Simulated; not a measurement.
SiO2 under strain

Level of theory: DFT PBE, scalar-relativistic, plane waves, PAW. Settings: 420 eV cutoff, 4×6×6 k-mesh, Gaussian smearing of 0.02 eV, no spin polarisation.

Reference structure (relaxed):

```yaml
crystal:
  lattice:
    - [8.39272, 0.00000, 0.00000]
    - [0.00000, 4.44587, 2.52689]
    - [0.00000, -4.44587, 2.52689]
  atoms:
    - { symbol: Si, position: [0.93737, 0.66942, 0.33963] }
    - { symbol: Si, position: [0.43737, 0.33963, 0.66942] }
    - { symbol: Si, position: [0.56263, 0.66942, 0.33963] }
    - { symbol: Si, position: [0.06263, 0.33963, 0.66942] }
    - { symbol: O, position: [0.00000, 0.59753, 0.59753] }
    - { symbol: O, position: [0.53948, 0.03004, 0.46544] }
    - { symbol: O, position: [0.25000, 0.26637, 0.58352] }
    - { symbol: O, position: [0.46052, 0.46544, 0.03004] }
    - { symbol: O, position: [0.75000, 0.58352, 0.26637] }
    - { symbol: O, position: [0.03948, 0.46544, 0.03004] }
    - { symbol: O, position: [0.50000, 0.59753, 0.59753] }
    - { symbol: O, position: [0.96052, 0.03004, 0.46544] }
```

Deformation: biaxial strain in the a-b plane, with the length and tilt of c and the atoms relaxed, all within the symmetry that the strain leaves. Energies are extrapolated to zero smearing. Stress is positive in compression, on the Cartesian axes of the cell above. Gaps are Kohn–Sham gaps over the whole zone.

Strains computed: -2.0, -1.0, +1.0, +2.0 %.

(1) At which strain does the energy stand 3.3 meV/atom over the relaxed crystal with σxx = -1.81, σyy = -1.22, σzz = -0.40, σyz = -0.70, σxz = 0.00, σxy = 0.00 GPa?

Results:

(1) +2.0 %. The gap there is 5.47 eV against 5.62 unstrained.

This form isn't the usual stable structure of the compound.

Cost: 10 of the runs behind this (inputs of 12 atoms) took 15 s to 5.1 min of wall time each (median 2 min), on 2 threads of Arm Neoverse V1. Of these: PBE single point, 15 s; PBE cell relaxation (4 runs), 3.3 to 5.1 min each. Launch command: `dft run input.yaml --threads 2 --pin off --max-ram 5120MiB --backend cpu --events-out ev --progress --plain --runs-dir out`. The times give a sense of scale, and aren't a controlled comparison. The hosts were shared, and the program was a development build.
